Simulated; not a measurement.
Runs of the program on Ga2O3. The typed cell holds 10 atoms: a = 5.322 Å, b = 5.322 Å, c = 5.322 Å, α = 55.82°, β = 55.82°, γ = 55.82°.

| task | level | spin | cell | cutoff (eV) | points for each segment of the path | gap on the mesh (eV) | pressure (GPa) | relaxed volume (Å³/atom) | largest force (eV/Å) |
| --- | --- | --- | --- | --- | --- | --- | --- | --- | --- |
| single point | PBE | off | as given | 600 | - | 1.82 | (b) | - | 6.71 |
| relaxation of cell and atoms | PBE+D3(BJ) | off | relaxed | 420 | - | 2.58 | 0.0 | (a) | - |
| band structure | r2SCAN | SOC, no magnetisation | as given | 500 | 10 | 2.42 | 11.9 | - | 6.86 |
| relaxation of cell and atoms | RPBE+D3(BJ) | off | relaxed | 420 | - | 3.10 | 0.0 | 9.48 | - |

Alike in all rows: potentials or basis built-in PAW; k mesh 7 × 7 × 7; smearing fermi-dirac 0.05 eV.

Task: Fill in the values left out.

Result: (a) 9.89; (b) 20.9.

Caveats: odd divisions of the mesh miss points on the zone boundary, where band edges often lie, so the gap on the mesh can be too wide (some runs); forces of over 1 eV/Å show positions far from the minimum, so gaps and moduli don't describe the material at rest (some runs); the plane-wave basis is chosen anew once the cell has moved, so the energies of steps on either side of that aren't comparable (some runs); the PAW data sets come from PBE, with cores solved anew for the run's functional, which leaves a small shift of forces and pressure (some runs); so large a pressure means that the cell lies far from this level's equilibrium, or that cutoff or potentials fall short (some runs).

A k mesh can miss the band edges, and rows without SOC leave out spin-orbit coupling on Ga.

Wall times with 10 atoms in the input: PBE single point, 53 s; RPBE+D3(BJ) cell relaxation, 4.5 min; PBE+D3(BJ) cell relaxation, 4.7 min; r2SCAN band structure with spin-orbit coupling, 9.4 min. They ran on 4 threads of Arm Neoverse V1. Launch command: `dft run input.yaml --threads 4 --pin off --max-ram 11264MiB --backend cpu --events-out ev --progress --plain --runs-dir out`. Each time covers all that its run computed. The hosts were shared with other jobs. The program was a development build.
